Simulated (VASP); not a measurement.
# MgSe (P6_3mc) in VASP: notebook

One crystal, MgSe, is run at these levels: PBE; tasks: single point.

Everything below comes from runs of VASP 6.6.1. Logs are shortened: lines on timing, memory, paths and dates and some standing lists are left out, and cuts for length are marked.

## 1. The structure

The structure is hexagonal, space group P6_3mc (No. 186). Conventional cell: a = 4.221 Å, b = 4.221 Å, c = 6.817 Å, α = 90.00°, β = 90.00°, γ = 120.00°. Se (site symmetry 3m) has 4 Mg at 2.57 to 2.58 Å as nearest neighbours. Mg (site symmetry 3m) has 4 Se at 2.57 to 2.58 Å as nearest neighbours.

The cell comes from a database or a generator and needn't be the stable form of this composition.

## 2. Single point, PBE

Contents of INCAR:

```
SYSTEM = MgSe
ADDGRID = .FALSE. ; ALGO = Normal
EDIFF = 1E-6 ; ENCUT = 350
GGA = PE ; ISIF = 2
ISMEAR = 0 ; LASPH = .TRUE.
LCHARG = .FALSE. ; LREAL = .FALSE.
LWAVE = .FALSE. ; NELM = 100
PREC = Accurate ; SIGMA = 0.05
```

Contents of KPOINTS:

```
k-points
0
G
  2 2 1
  0 0 0
```

Contents of POSCAR:

```
MgSe
1.0
    4.2214672133      0.0000000000      0.0000000000
   -2.1107336067      3.6558978480      0.0000000000
    0.0000000000      0.0000000000      6.8167178300
Se Mg
2 2
Direct
    0.3398470000      0.6634940000      0.3794540000
    0.6468560000      0.3328800000      0.8660730000
    0.3043360000      0.6573610000      1.0093390000
    0.6773910000      0.3425870000      0.4912820000
```

Potentials or basis: VASP PAW PBE potentials, release 64 (Se, Mg).

The run is started by

```
$ cat potpaw_PBE.64/Se/POTCAR potpaw_PBE.64/Mg/POTCAR > POTCAR
$ mpirun -np 1 vasp_std > vasp.out
```

OUTCAR:

```text
SYSTEM = MgSe
   EDIFF = 1E-6
   ENCUT = 350
   GGA = PE
   ISIF = 2
   ISMEAR = 0
   LASPH = .TRUE.
   LREAL = .FALSE.
   NELM = 100
   PREC = Accurate

 Found      4 irreducible k-points:

 Following reciprocal coordinates:
            Coordinates               Weight
  0.000000  0.000000  0.000000      1.000000
  0.500000  0.000000  0.000000      1.000000
  0.000000  0.500000  0.000000      1.000000
  0.500000  0.500000  0.000000      1.000000
   k-points           NKPTS =      4   k-points in BZ     NKDIM =      4   number of bands    NBANDS=     12
   number of dos      NEDOS =    301   number of ions     NIONS =      4
   total plane-waves  NPLWV =  32928
   dimension x,y,z NGX =    28 NGY =   28 NGZ =   42
   dimension x,y,z NGXF=    56 NGYF=   56 NGZF=   84
   ions per type =               2   2
   NGX,Y,Z   is equivalent  to a cutoff of  11.03, 11.03, 10.24 a.u.
   NGXF,Y,Z  is equivalent  to a cutoff of  22.05, 22.05, 20.49 a.u.
 SYSTEM =  MgSe
   PREC   = accura    normal or accurate (medium, high low for compatibility)
   ISTART =      0    job   : 0-new  1-cont  2-samecut
   ICHARG =      2    charge: 1-file 2-atom 10-const
   ISPIN  =      1    spin polarized calculation?
   LNONCOLLINEAR =      F non collinear calculations
   LSORBIT =      F    spin-orbit coupling
   LASPH  =      T    aspherical Exc in radial PAW
   ENCUT  =  350.0 eV  25.72 Ry    5.07 a.u.   6.44  6.44 10.40*2*pi/ulx,y,z
   NELM   =    100;   NELMIN=  2; NELMDL= -5     # of ELM steps
   EDIFF  = 0.1E-05   stopping-criterion for ELM
   LREAL  =      F    real-space projection
   EDIFFG = 0.1E-04   stopping-criterion for IOM
   NSW    =      0    number of steps for IOM
   IBRION =     -1    ionic relax: 0-MD 1-quasi-New 2-CG
   NFREE  =      0    steps in history (QN), initial steepest desc. (CG)
   ISIF   =      2    stress and relaxation
   ISYM   =      2    0-nonsym 1-usesym 2-fastsym
   POTIM  = 0.5000    time-step for ionic-motion
   TEBEG  =    0.0;   TEEND  =   0.0 temperature during run
   PSTRESS=    0.0 pullay stress
   NELECT =      16.0000    total number of electrons
   NUPDOWN=      -1.0000    fix difference up-down
   EMIN   =  10.00;   EMAX   =-10.00  energy-range for DOS
   EFERMI =   0.00;   METHOD = LEGACY
   ISMEAR =     0;   SIGMA  =   0.05  broadening in eV -4-tet -1-fermi 0-gaus
   EFERMI_NEDOS =   21; number of points for ismear=-14 and -15
   IALGO  =     38    algorithm
   IMIX   =      4    mixing-type and parameters
     AMIX     =   0.40;   BMIX     =  1.00
     AMIX_MAG =   1.60;   BMIX_MAG =  1.00
  volume/ion in A,a.u.               =      26.30       177.49
  Fermi-wavevector in a.u.,A,eV,Ry     =   0.873851  1.651338 10.389613  0.763615
  Thomas-Fermi vector in A             =   1.993299
   LORBIT       =      0    0 simple, 1 ext, 2 COOP (PROOUT), +10 PAW based schemes
   GGA     = PE    functional components
   LHFCALC =     F    Hartree Fock is set to
   AEXX    =    0.0000 exact exchange contribution
   IVDW    =     0    specifies the selected vdW correction
   LEPSILON=     F    determine dielectric tensor
   LRPA    =     F    only Hartree local field effects (RPA)
 non-spin polarized calculation
 Gauss-broadening in eV      SIGMA  =   0.05
  energy-cutoff  :      350.00
  volume of cell :      105.20
 maximum number of plane-waves:      1578
 NGX is ok and might be reduce to    28
   NGX = 13   NGY = 13   NGZ = 21

 number of electron      15.9999998 magnetization

 Free energy of the ion-electron system (eV)
  ---------------------------------------------------
  ext. energy  EPLUGINS =         0.00000000
  ---------------------------------------------------
  free energy    TOTEN  =       -14.30736144 eV

  energy without entropy =      -14.30736144  energy(sigma->0) =      -14.30736144

 E-fermi :   1.2439     XC(G=0):  -8.1158

 val. band max:        0.9759244912   @ k =   0.0000   0.0000   0.0000
 cond. band min:       3.4298766742   @ k =   0.0000   0.0000   0.0000
 fundamental gap:      2.4539521830
 Fermi energy:         1.2438852649

 k-point     1 :       0.0000    0.0000    0.0000
  band No.  band energies     occupation
      1     -10.8697      2.00000
      2     -10.1416      2.00000
      3      -2.4932      2.00000
      4       0.1929      2.00000
      5       0.2991      2.00000
      6       0.8005      2.00000
      7       0.8712      2.00000
      8       0.9759      2.00000
      9       3.4299      0.00000
     10       4.7608      0.00000
     11       7.4640      0.00000
     12       7.6461      0.00000

 k-point     2 :       0.5000    0.0000    0.0000
  band No.  band energies     occupation
      1     -10.3787      2.00000
      2      -9.9111      2.00000
      3      -2.3530      2.00000
      4      -1.5824      2.00000
      5      -1.1930      2.00000
      6      -0.4155      2.00000
      7      -0.0804      2.00000
      8       0.5404      2.00000
      9       4.9707      0.00000
     10       5.4186      0.00000
     11       5.7812      0.00000
     12       7.5620      0.00000

 k-point     3 :       0.0000    0.5000    0.0000
  band No.  band energies     occupation
      1     -10.3789      2.00000
      2      -9.9202      2.00000
      3      -2.2604      2.00000
      4      -1.5560      2.00000
      5      -1.1755      2.00000
      6      -0.4638      2.00000
      7      -0.1291      2.00000
      8       0.4750      2.00000
      9       4.9116      0.00000
     10       5.4647      0.00000
     11       5.8789      0.00000
     12       7.5355      0.00000

 k-point     4 :       0.5000    0.5000    0.0000
  band No.  band energies     occupation
      1     -10.3638      2.00000
      2      -9.9312      2.00000
      3      -2.2720      2.00000
      4      -1.6359      2.00000
      5      -1.0890      2.00000
      6      -0.4099      2.00000
      7      -0.2594      2.00000
      8       0.5102      2.00000
      9       4.9261      0.00000
     10       5.5715      0.00000
     11       6.0768      0.00000
     12       7.5645      0.00000

------------------------ aborting loop because EDIFF is reached ----------------------------------------

  FORCE on cell =-STRESS in cart. coord.  units (eV):
  Direction    XX          YY          ZZ          XY          YZ          ZX
  --------------------------------------------------------------------------------------
  -------------------------------------------------------------------------------------
  Total        2.7281342      2.0743173     -0.6001874     -0.1011142     -0.0603524      0.0972519
  in kB       41.5473681     31.5902441     -9.1403880     -1.5398912     -0.9191208      1.4810711
  external PRESSURE =      21.3324081 kB  Pullay stress =       0.0000000 kB

 VOLUME and BASIS-vectors are now :
 -----------------------------------------------------------------------------
  energy-cutoff  :      350.00
  volume of cell :      105.20
      direct lattice vectors                 reciprocal lattice vectors
     4.221467213  0.000000000  0.000000000     0.236884464  0.136765309  0.000000000
    -2.110733607  3.655897848  0.000000000     0.000000000  0.273530619  0.000000000
     0.000000000  0.000000000  6.816717830     0.000000000  0.000000000  0.146698165

 POSITION                                       TOTAL-FORCE (eV/Angst)
 -----------------------------------------------------------------------------------
      0.03419      2.42567      2.58663        -0.119351      0.235416      0.006937
      2.02806      1.21698      5.90378        -0.020335     -0.121031      0.464911
     -0.10277      2.40324      0.06366         0.095978      0.122591     -0.632376
      2.13647      1.25246      3.34893         0.043708     -0.236976      0.160528
 -----------------------------------------------------------------------------------
    total drift:                                0.000035     -0.000030     -0.000616

  FREE ENERGIE OF THE ION-ELECTRON SYSTEM (eV)
  ---------------------------------------------------
  free  energy   TOTEN  =       -14.3073614448 eV

  energy  without entropy=      -14.3073614448  energy(sigma->0) =      -14.30736144
```

Run time: 9.4 s. Hardware: 1 thread of Intel Xeon Platinum 8259CL at 2.50GHz (Skylake/Cascade Lake), shared host; peak memory 0.16 GiB.

The run converged, but some of its settings lie outside the range that counts as converged, so its numbers aren't taken as properties of the crystal.

Results:

```yaml
Free_energy: -14.3074 eV
Pressure: 2.1 GPa
Largest_force: 0.651 eV/Å
Band_gap_on_the_k_mesh: 2.45 eV, direct
```

Caveat: the k mesh is coarse (spacing up to 0.92 Å⁻¹), so the values aren't converged.

## 3. Single point, PBE

INCAR: that of step 2 with these lines changed.

```diff
@@ -2,3 +2,3 @@
 ADDGRID = .FALSE. ; ALGO = Normal
-EDIFF = 1E-6 ; ENCUT = 350
+EDIFF = 1E-6 ; ENCUT = 400
 GGA = PE ; ISIF = 2
```

KPOINTS is that of step 2.

Contents of POSCAR:

```
MgSe
1.0
    4.2214672133      0.0000000000      0.0000000000
   -2.1107336067      3.6558978480      0.0000000000
    0.0000000000      0.0000000000      6.8167178300
Se Mg
2 2
Direct
    0.3333333333      0.6666666667      0.3766877600
    0.6666666667      0.3333333333      0.8766877600
    0.3333333333      0.6666666667      0.9983122400
    0.6666666667      0.3333333333      0.4983122400
```

Potentials or basis: VASP PAW PBE potentials, release 64 (Se, Mg).

The run is started by

```
$ cat potpaw_PBE.64/Se/POTCAR potpaw_PBE.64/Mg/POTCAR > POTCAR
$ mpirun -np 1 vasp_std > vasp.out
```

Run time: 7.4 s. Hardware: 1 thread of Intel Xeon Platinum 8259CL at 2.50GHz (Skylake/Cascade Lake), shared host; peak memory 0.17 GiB.

The run converged, but some of its settings lie outside the range that counts as converged, so its numbers aren't taken as properties of the crystal.

Results:

```
Free energy            : -14.3655 eV
Pressure               : 2.0 GPa
Largest force          : 0.031 eV/Å
Band gap on the k mesh : 2.62 eV, direct
```

Caveat: the k mesh is coarse (spacing up to 0.92 Å⁻¹), so the values aren't converged.

## 4. For comparison

An earlier run on the cell as given: functional PBE; potentials or basis VASP PAW PBE potentials, release 64 (Se, Mg); cutoff 520 eV; k mesh 7 × 7 × 4; occupations fermi-dirac, width 0.05 eV; no spin polarisation.

* Pressure: 1.1 GPa
* Largest force: 0.010 eV/Å
* Band gap on the k mesh: 2.66 eV, direct
